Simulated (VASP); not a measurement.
# Se (P3_221) in VASP: a series of runs, part 6 of 7

VASP 6.6.1.

## Step 81: Equation of state, PBE, 27.91 Å³/atom

The input, INCAR:

```
ADDGRID = False ; ALGO = Normal
EDIFF = 1E-6 ; ENCUT = 500
GGA = PE ; ISIF = 2
ISMEAR = 0 ; LASPH = True
LCHARG = False ; LREAL = False
LWAVE = False ; NELM = 100
PREC = Accurate ; SIGMA = 0.05
```

The input, KPOINTS:

```
k-points
0
Gamma
  7 7 6
```

The input, POSCAR:

```
Se
1.0
    4.3982932996      0.0000000000      0.0000000000
   -2.1991466498      3.8090337307      0.0000000000
    0.0000000000      0.0000000000      4.9984576426
Se
3
Direct
    0.7830000000      0.7830000000      0.5000000000
    0.0000000000      0.2170000000      0.8333333333
    0.2170000000      0.0000000000      0.1666666667
```

Potentials or basis: VASP PAW PBE potentials, release 64 (Se).

Run with:

```bash
> cat potpaw_PBE.64/Se/POTCAR > POTCAR
> mpirun -np 1 vasp_std > vasp.out
```

It took 13 s on 1 thread of Intel Xeon 6975P-C (Granite Rapids), shared host; peak memory 0.19 GiB.

The run converged, but some of its settings lie outside the range that counts as converged, so its numbers aren't taken as properties of the crystal.

What came out:

```
Free energy            : -10.4424 eV
Pressure               : 3.7 GPa
Largest force          : 0.830 eV/Å
Band gap on the k mesh : 1.13 eV, indirect (least direct gap 1.35 eV)
```

Caveat: an odd mesh through Γ misses points on the zone boundary, where band edges often lie.

## Step 82: Equation of state, PBE, 26.29 Å³/atom

INCAR: that of step 81 with these lines changed.

```diff
@@ -1,3 +1,3 @@
 ADDGRID = False ; ALGO = Normal
-EDIFF = 1E-6 ; ENCUT = 500
+EDIFF = 1E-6 ; ENCUT = 350
 GGA = PE ; ISIF = 2
```

The input, KPOINTS:

```
k-points
0
Gamma
  9 9 7
```

The input, POSCAR:

```
Se
1.0
    4.3111753759      0.0000000000      0.0000000000
   -2.1555876880      3.7335873957      0.0000000000
    0.0000000000      0.0000000000      4.8994521372
Se
3
Direct
    0.7830000000      0.7830000000      0.5000000000
    0.0000000000      0.2170000000      0.8333333333
    0.2170000000      0.0000000000      0.1666666667
```

Run with:

```bash
> cat potpaw_PBE.64/Se/POTCAR > POTCAR
> mpirun -np 1 vasp_std > vasp.out
```

Wall time 14 s (1 thread of Intel Xeon 6975P-C (Granite Rapids), shared host); peak memory 0.17 GiB.

The run converged, but some of its settings lie outside the range that counts as converged, so its numbers aren't taken as properties of the crystal.

What came out:

- Free energy: -10.2657 eV
- Pressure: 8.0 GPa
- Largest force: 1.587 eV/Å
- Band gap on the k mesh: 1.23 eV, indirect (least direct gap 1.34 eV)

Caveat: an odd mesh through Γ misses points on the zone boundary, where band edges often lie; forces of over 1 eV/Å show positions far from the minimum, so gaps and moduli don't describe the material at rest.

## Step 83: Equation of state, PBE, 27.91 Å³/atom

INCAR is that of step 82.

KPOINTS is that of step 82.

The input, POSCAR:

```
Se
1.0
    4.3982932996      0.0000000000      0.0000000000
   -2.1991466498      3.8090337307      0.0000000000
    0.0000000000      0.0000000000      4.9984576426
Se
3
Direct
    0.7830000000      0.7830000000      0.5000000000
    0.0000000000      0.2170000000      0.8333333333
    0.2170000000      0.0000000000      0.1666666667
```

Run with:

```bash
> cat potpaw_PBE.64/Se/POTCAR > POTCAR
> mpirun -np 1 vasp_std > vasp.out
```

It took 14 s on 1 thread of Intel Xeon 6975P-C (Granite Rapids), shared host; peak memory 0.17 GiB.

These settings aren't checked as converged: the numbers below hold their error.

What came out:

- Free energy: -10.4414 eV
- Pressure: 3.7 GPa
- Largest force: 0.831 eV/Å
- Band gap on the k mesh: 1.17 eV, indirect (least direct gap 1.25 eV)

Caveat: an odd mesh through Γ misses points on the zone boundary, where band edges often lie.

## Step 84: Equation of state, PBE, 26.29 Å³/atom

INCAR: that of step 83 with these lines changed.

```diff
@@ -1,3 +1,3 @@
 ADDGRID = False ; ALGO = Normal
-EDIFF = 1E-6 ; ENCUT = 350
+EDIFF = 1E-6 ; ENCUT = 400
 GGA = PE ; ISIF = 2
```

KPOINTS is that of step 83.

The input, POSCAR:

```
Se
1.0
    4.3111753759      0.0000000000      0.0000000000
   -2.1555876880      3.7335873957      0.0000000000
    0.0000000000      0.0000000000      4.8994521372
Se
3
Direct
    0.7830000000      0.7830000000      0.5000000000
    0.0000000000      0.2170000000      0.8333333333
    0.2170000000      0.0000000000      0.1666666667
```

Potentials or basis: VASP PAW PBE potentials, release 64 (Se).

Run with:

```bash
> cat potpaw_PBE.64/Se/POTCAR > POTCAR
> mpirun -np 1 vasp_std > vasp.out
```

It took 15 s on 1 thread of Intel Xeon 6975P-C (Granite Rapids), shared host; peak memory 0.18 GiB.

The run converged, but some of its settings lie outside the range that counts as converged, so its numbers aren't taken as properties of the crystal.

Results:

| Item | Value |
| --- | --- |
| Free energy | -10.2662 eV |
| Pressure | 8.0 GPa |
| Largest force | 1.587 eV/Å |
| Band gap on the k mesh | 1.23 eV, indirect (least direct gap 1.34 eV) |

Caveat: an odd mesh through Γ misses points on the zone boundary, where band edges often lie; forces of over 1 eV/Å show positions far from the minimum, so gaps and moduli don't describe the material at rest.

## Step 85: Equation of state, PBE, 27.91 Å³/atom

INCAR is that of step 84.

KPOINTS is that of step 84.

The input, POSCAR:

```
Se
1.0
    4.3982932996      0.0000000000      0.0000000000
   -2.1991466498      3.8090337307      0.0000000000
    0.0000000000      0.0000000000      4.9984576426
Se
3
Direct
    0.7830000000      0.7830000000      0.5000000000
    0.0000000000      0.2170000000      0.8333333333
    0.2170000000      0.0000000000      0.1666666667
```

Run with:

```bash
> cat potpaw_PBE.64/Se/POTCAR > POTCAR
> mpirun -np 1 vasp_std > vasp.out
```

Wall time 19 s (1 thread of Intel Xeon 6975P-C (Granite Rapids), shared host); peak memory 0.19 GiB.

The run converged, but some of its settings lie outside the range that counts as converged, so its numbers aren't taken as properties of the crystal.

Results:

| Item | Value |
| --- | --- |
| Free energy | -10.4418 eV |
| Pressure | 3.7 GPa |
| Largest force | 0.831 eV/Å |
| Band gap on the k mesh | 1.17 eV, indirect (least direct gap 1.25 eV) |

Caveat: an odd mesh through Γ misses points on the zone boundary, where band edges often lie.

## Step 86: Equation of state, PBE, 26.29 Å³/atom

INCAR: that of step 85 with these lines changed.

```diff
@@ -3,3 +3,3 @@
 GGA = PE ; ISIF = 2
-ISMEAR = 0 ; LASPH = True
+ISMEAR = -5 ; LASPH = True
 LCHARG = False ; LREAL = False
```

KPOINTS is that of step 85.

The input, POSCAR:

```
Se
1.0
    4.3111753759      0.0000000000      0.0000000000
   -2.1555876880      3.7335873957      0.0000000000
    0.0000000000      0.0000000000      4.8994521372
Se
3
Direct
    0.7830000000      0.7830000000      0.5000000000
    0.0000000000      0.2170000000      0.8333333333
    0.2170000000      0.0000000000      0.1666666667
```

Run with:

```bash
> cat potpaw_PBE.64/Se/POTCAR > POTCAR
> mpirun -np 1 vasp_std > vasp.out
```

Run time: 15 s. Hardware: 1 thread of Intel Xeon 6975P-C (Granite Rapids), shared host; peak memory 0.18 GiB.

These settings aren't checked as converged: the numbers below hold their error.

What came out:

```
Free energy            : -10.2662 eV
Pressure               : 8.0 GPa
Largest force          : 1.587 eV/Å
Band gap on the k mesh : 1.23 eV, indirect (least direct gap 1.34 eV)
```

Caveat: an odd mesh through Γ misses points on the zone boundary, where band edges often lie; forces of over 1 eV/Å show positions far from the minimum, so gaps and moduli don't describe the material at rest.

## Step 87: Equation of state, PBE, 27.91 Å³/atom

INCAR is that of step 86.

KPOINTS is that of step 86.

The input, POSCAR:

```
Se
1.0
    4.3982932996      0.0000000000      0.0000000000
   -2.1991466498      3.8090337307      0.0000000000
    0.0000000000      0.0000000000      4.9984576426
Se
3
Direct
    0.7830000000      0.7830000000      0.5000000000
    0.0000000000      0.2170000000      0.8333333333
    0.2170000000      0.0000000000      0.1666666667
```

Potentials or basis: VASP PAW PBE potentials, release 64 (Se).

Run with:

```bash
> cat potpaw_PBE.64/Se/POTCAR > POTCAR
> mpirun -np 1 vasp_std > vasp.out
```

Wall time 20 s (1 thread of Intel Xeon 6975P-C (Granite Rapids), shared host); peak memory 0.19 GiB.

These settings aren't checked as converged: the numbers below hold their error.

Results:

| Item | Value |
| --- | --- |
| Free energy | -10.4418 eV |
| Pressure | 3.7 GPa |
| Largest force | 0.831 eV/Å |
| Band gap on the k mesh | 1.17 eV, indirect (least direct gap 1.25 eV) |

Caveat: an odd mesh through Γ misses points on the zone boundary, where band edges often lie.

## Step 88: Equation of state, PBE, 26.29 Å³/atom

The input, INCAR:

```
ADDGRID = False ; ALGO = Normal
EDIFF = 1E-6 ; ENCUT = 900
GGA = PE ; ISIF = 2
ISMEAR = 0 ; LASPH = True
LCHARG = False ; LREAL = False
LWAVE = False ; NELM = 100
PREC = Accurate ; SIGMA = 0.05
```

The input, KPOINTS:

```
k-points
0
Gamma
  6 6 5
```

The input, POSCAR:

```
Se
1.0
    4.3111753759      0.0000000000      0.0000000000
   -2.1555876880      3.7335873957      0.0000000000
    0.0000000000      0.0000000000      4.8994521372
Se
3
Direct
    0.7830000000      0.7830000000      0.5000000000
    0.0000000000      0.2170000000      0.8333333333
    0.2170000000      0.0000000000      0.1666666667
```

Run with:

```bash
> cat potpaw_PBE.64/Se/POTCAR > POTCAR
> mpirun -np 1 vasp_std > vasp.out
```

Wall time 25 s (1 thread of Intel Xeon 6975P-C (Granite Rapids), shared host); peak memory 0.28 GiB.

These settings aren't checked as converged: the numbers below hold their error.

What came out:

```
Free energy            : -10.2676 eV
Pressure               : 8.0 GPa
Largest force          : 1.584 eV/Å
Band gap on the k mesh : 1.44 eV, indirect (least direct gap 1.52 eV)
```

Caveat: an odd mesh through Γ misses points on the zone boundary, where band edges often lie; forces of over 1 eV/Å show positions far from the minimum, so gaps and moduli don't describe the material at rest.

## Step 89: Equation of state, PBE, 27.91 Å³/atom

INCAR is that of step 88.

KPOINTS is that of step 88.

The input, POSCAR:

```
Se
1.0
    4.3982932996      0.0000000000      0.0000000000
   -2.1991466498      3.8090337307      0.0000000000
    0.0000000000      0.0000000000      4.9984576426
Se
3
Direct
    0.7830000000      0.7830000000      0.5000000000
    0.0000000000      0.2170000000      0.8333333333
    0.2170000000      0.0000000000      0.1666666667
```

Run with:

```bash
> cat potpaw_PBE.64/Se/POTCAR > POTCAR
> mpirun -np 1 vasp_std > vasp.out
```

Run time: 30 s. Hardware: 1 thread of Intel Xeon 6975P-C (Granite Rapids), shared host; peak memory 0.33 GiB.

The run converged, but some of its settings lie outside the range that counts as converged, so its numbers aren't taken as properties of the crystal.

What came out:

```yaml
Free_energy: -10.4429 eV
Pressure: 3.7 GPa
Largest_force: 0.827 eV/Å
Band_gap_on_the_k_mesh: 1.40 eV, indirect (least direct gap 1.41 eV)
```

Caveat: an odd mesh through Γ misses points on the zone boundary, where band edges often lie.

## Step 90: Equation of state, PBE, 26.29 Å³/atom

INCAR: that of step 89 with these lines changed.

```diff
@@ -1,3 +1,3 @@
 ADDGRID = False ; ALGO = Normal
-EDIFF = 1E-6 ; ENCUT = 900
+EDIFF = 1E-6 ; ENCUT = 500
 GGA = PE ; ISIF = 2
```

The input, KPOINTS:

```
k-points
0
Gamma
  9 9 7
```

The input, POSCAR:

```
Se
1.0
    4.3111753759      0.0000000000      0.0000000000
   -2.1555876880      3.7335873957      0.0000000000
    0.0000000000      0.0000000000      4.8994521372
Se
3
Direct
    0.7830000000      0.7830000000      0.5000000000
    0.0000000000      0.2170000000      0.8333333333
    0.2170000000      0.0000000000      0.1666666667
```

Potentials or basis: VASP PAW PBE potentials, release 64 (Se).

Run with:

```bash
> cat potpaw_PBE.64/Se/POTCAR > POTCAR
> mpirun -np 1 vasp_std > vasp.out
```

It took 18 s on 1 thread of Intel Xeon 6975P-C (Granite Rapids), shared host; peak memory 0.21 GiB.

These settings aren't checked as converged: the numbers below hold their error.

Results:

* Free energy: -10.2670 eV
* Pressure: 8.0 GPa
* Largest force: 1.586 eV/Å
* Band gap on the k mesh: 1.23 eV, indirect (least direct gap 1.34 eV)

Caveat: an odd mesh through Γ misses points on the zone boundary, where band edges often lie; forces of over 1 eV/Å show positions far from the minimum, so gaps and moduli don't describe the material at rest.

## Step 91: Equation of state, PBE, 27.91 Å³/atom

INCAR is that of step 90.

KPOINTS is that of step 90.

The input, POSCAR:

```
Se
1.0
    4.3982932996      0.0000000000      0.0000000000
   -2.1991466498      3.8090337307      0.0000000000
    0.0000000000      0.0000000000      4.9984576426
Se
3
Direct
    0.7830000000      0.7830000000      0.5000000000
    0.0000000000      0.2170000000      0.8333333333
    0.2170000000      0.0000000000      0.1666666667
```

Run with:

```bash
> cat potpaw_PBE.64/Se/POTCAR > POTCAR
> mpirun -np 1 vasp_std > vasp.out
```

It took 19 s on 1 thread of Intel Xeon 6975P-C (Granite Rapids), shared host; peak memory 0.21 GiB.

The run converged, but some of its settings lie outside the range that counts as converged, so its numbers aren't taken as properties of the crystal.

Results:

```yaml
Free_energy: -10.4424 eV
Pressure: 3.7 GPa
Largest_force: 0.830 eV/Å
Band_gap_on_the_k_mesh: 1.17 eV, indirect (least direct gap 1.25 eV)
```

Caveat: an odd mesh through Γ misses points on the zone boundary, where band edges often lie.

## Step 92: Equation of state, PBE, 26.29 Å³/atom

INCAR: that of step 91 with these lines changed.

```diff
@@ -6,2 +6,2 @@
 LWAVE = False ; NELM = 100
-PREC = Accurate ; SIGMA = 0.05
+PREC = Low ; SIGMA = 0.05
```

KPOINTS is that of step 91.

The input, POSCAR:

```
Se
1.0
    4.3111753759      0.0000000000      0.0000000000
   -2.1555876880      3.7335873957      0.0000000000
    0.0000000000      0.0000000000      4.8994521372
Se
3
Direct
    0.7830000000      0.7830000000      0.5000000000
    0.0000000000      0.2170000000      0.8333333333
    0.2170000000      0.0000000000      0.1666666667
```

Run with:

```bash
> cat potpaw_PBE.64/Se/POTCAR > POTCAR
> mpirun -np 1 vasp_std > vasp.out
```

Wall time 10 s (1 thread of Intel Xeon 6975P-C (Granite Rapids), shared host); peak memory 0.15 GiB.

These settings aren't checked as converged: the numbers below hold their error.

What came out:

```
Free energy            : -10.2676 eV
Pressure               : 8.0 GPa
Largest force          : 1.584 eV/Å
Band gap on the k mesh : 1.23 eV, indirect (least direct gap 1.34 eV)
```

Caveat: an odd mesh through Γ misses points on the zone boundary, where band edges often lie; forces of over 1 eV/Å show positions far from the minimum, so gaps and moduli don't describe the material at rest.

## Step 93: Equation of state, PBE, 27.91 Å³/atom

INCAR is that of step 92.

KPOINTS is that of step 92.

The input, POSCAR:

```
Se
1.0
    4.3982932996      0.0000000000      0.0000000000
   -2.1991466498      3.8090337307      0.0000000000
    0.0000000000      0.0000000000      4.9984576426
Se
3
Direct
    0.7830000000      0.7830000000      0.5000000000
    0.0000000000      0.2170000000      0.8333333333
    0.2170000000      0.0000000000      0.1666666667
```

Potentials or basis: VASP PAW PBE potentials, release 64 (Se).

Run with:

```bash
> cat potpaw_PBE.64/Se/POTCAR > POTCAR
> mpirun -np 1 vasp_std > vasp.out
```

Run time: 11 s. Hardware: 1 thread of Intel Xeon 6975P-C (Granite Rapids), shared host; peak memory 0.15 GiB.

The run converged, but some of its settings lie outside the range that counts as converged, so its numbers aren't taken as properties of the crystal.

What came out:

| Property | Result |
| --- | --- |
| Free energy | -10.4432 eV |
| Pressure | 3.7 GPa |
| Largest force | 0.824 eV/Å |
| Band gap on the k mesh | 1.17 eV, indirect (least direct gap 1.25 eV) |

Caveat: an odd mesh through Γ misses points on the zone boundary, where band edges often lie.

## Step 94: Equation of state, PBE, 26.29 Å³/atom

INCAR: that of step 93 with these lines changed.

```diff
@@ -6,2 +6,2 @@
 LWAVE = False ; NELM = 100
-PREC = Low ; SIGMA = 0.05
+PREC = Normal ; SIGMA = 0.05
```

KPOINTS is that of step 93.

The input, POSCAR:

```
Se
1.0
    4.3111753759      0.0000000000      0.0000000000
   -2.1555876880      3.7335873957      0.0000000000
    0.0000000000      0.0000000000      4.8994521372
Se
3
Direct
    0.7830000000      0.7830000000      0.5000000000
    0.0000000000      0.2170000000      0.8333333333
    0.2170000000      0.0000000000      0.1666666667
```

Run with:

```bash
> cat potpaw_PBE.64/Se/POTCAR > POTCAR
> mpirun -np 1 vasp_std > vasp.out
```

Wall time 11 s (1 thread of Intel Xeon 6975P-C (Granite Rapids), shared host); peak memory 0.18 GiB.

These settings aren't checked as converged: the numbers below hold their error.

Results:

```
Free energy            : -10.2670 eV
Pressure               : 8.0 GPa
Largest force          : 1.586 eV/Å
Band gap on the k mesh : 1.23 eV, indirect (least direct gap 1.34 eV)
```

Caveat: an odd mesh through Γ misses points on the zone boundary, where band edges often lie; forces of over 1 eV/Å show positions far from the minimum, so gaps and moduli don't describe the material at rest.

## Step 95: Equation of state, PBE, 27.91 Å³/atom

INCAR is that of step 94.

KPOINTS is that of step 94.

The input, POSCAR:

```
Se
1.0
    4.3982932996      0.0000000000      0.0000000000
   -2.1991466498      3.8090337307      0.0000000000
    0.0000000000      0.0000000000      4.9984576426
Se
3
Direct
    0.7830000000      0.7830000000      0.5000000000
    0.0000000000      0.2170000000      0.8333333333
    0.2170000000      0.0000000000      0.1666666667
```

Run with:

```bash
> cat potpaw_PBE.64/Se/POTCAR > POTCAR
> mpirun -np 1 vasp_std > vasp.out
```

Run time: 11 s. Hardware: 1 thread of Intel Xeon 6975P-C (Granite Rapids), shared host; peak memory 0.18 GiB.

The run converged, but some of its settings lie outside the range that counts as converged, so its numbers aren't taken as properties of the crystal.

Results:

```yaml
Free_energy: -10.4424 eV
Pressure: 3.7 GPa
Largest_force: 0.829 eV/Å
Band_gap_on_the_k_mesh: 1.17 eV, indirect (least direct gap 1.25 eV)
```

Caveat: an odd mesh through Γ misses points on the zone boundary, where band edges often lie.

## Step 96: Equation of state, PBE, 26.29 Å³/atom

The input, INCAR:

```
ADDGRID = False ; ALGO = Normal
EDIFF = 1E-6 ; ENCUT = 500
GGA = PE ; ISIF = 2
ISMEAR = 0 ; LASPH = True
LCHARG = False ; LREAL = Auto
LWAVE = False ; NELM = 100
PREC = Accurate ; SIGMA = 0.05
```

KPOINTS is that of step 95.

The input, POSCAR:

```
Se
1.0
    4.3111753759      0.0000000000      0.0000000000
   -2.1555876880      3.7335873957      0.0000000000
    0.0000000000      0.0000000000      4.8994521372
Se
3
Direct
    0.7830000000      0.7830000000      0.5000000000
    0.0000000000      0.2170000000      0.8333333333
    0.2170000000      0.0000000000      0.1666666667
```

Potentials or basis: VASP PAW PBE potentials, release 64 (Se).

Run with:

```bash
> cat potpaw_PBE.64/Se/POTCAR > POTCAR
> mpirun -np 1 vasp_std > vasp.out
```

Run time: 25 s. Hardware: 1 thread of Intel Xeon 6975P-C (Granite Rapids), shared host; peak memory 0.2 GiB.

These settings aren't checked as converged: the numbers below hold their error.

What came out:

- Free energy: -10.2674 eV
- Pressure: 8.0 GPa
- Largest force: 1.582 eV/Å
- Band gap on the k mesh: 1.23 eV, indirect (least direct gap 1.34 eV)

Caveat: an odd mesh through Γ misses points on the zone boundary, where band edges often lie; forces of over 1 eV/Å show positions far from the minimum, so gaps and moduli don't describe the material at rest.

## Step 97: Equation of state, PBE, 27.91 Å³/atom

INCAR is that of step 96.

KPOINTS is that of step 96.

The input, POSCAR:

```
Se
1.0
    4.3982932996      0.0000000000      0.0000000000
   -2.1991466498      3.8090337307      0.0000000000
    0.0000000000      0.0000000000      4.9984576426
Se
3
Direct
    0.7830000000      0.7830000000      0.5000000000
    0.0000000000      0.2170000000      0.8333333333
    0.2170000000      0.0000000000      0.1666666667
```

Run with:

```bash
> cat potpaw_PBE.64/Se/POTCAR > POTCAR
> mpirun -np 1 vasp_std > vasp.out
```

It took 25 s on 1 thread of Intel Xeon 6975P-C (Granite Rapids), shared host; peak memory 0.2 GiB.

The run converged, but some of its settings lie outside the range that counts as converged, so its numbers aren't taken as properties of the crystal.

What came out:

```yaml
Free_energy: -10.4430 eV
Pressure: 3.7 GPa
Largest_force: 0.827 eV/Å
Band_gap_on_the_k_mesh: 1.17 eV, indirect (least direct gap 1.25 eV)
```

Caveat: an odd mesh through Γ misses points on the zone boundary, where band edges often lie.

(Part 6 of 7 ends here.)
